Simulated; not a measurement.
Input and command of a calculation (plane waves; scalar-relativistic PAW potentials unless the input names others):

```yaml
crystal:
  lattice:
    - [0.0, 3.205, 3.205]
    - [3.205, 0.0, 3.205]
    - [3.205, 3.205, 0.0]
  atoms:
    - { symbol: Cd, position: [0.0, -0.0936037441, 0.0] }
    - { symbol: Te, position: [0.75, 0.75, 0.75] }
basis:
  ecutwfc: 500
kpoints:
  mp_grid: { grid: [8, 8, 8] }
hamiltonian:
  xc: r2scan
scf:
  max_iter: 60
output:
  forces: true
  eigenvalues: true
  stress: true
```

```bash
dft run input.yaml --threads 1 --pin off --max-ram 2560MiB --backend cpu --events-out ev --progress --plain --runs-dir out
```

Task: Will this input run?

Result: The program refuses it, because of no occupation method (scf.occupations: {"method": "gaussian", "width": 0.05} → not typed). With the sound run's settings it is accepted.

Abridged log:
```
Error: YAML parse error: `scf.occupations.method` is required: fixed only where the cell keeps a band gap throughout the run, explicit beside scf.occupations.values (under evaluate: without them), else a smearing such as fermi_dirac (scf.occupations.width is optional; its entry in the input reference gives the default)
```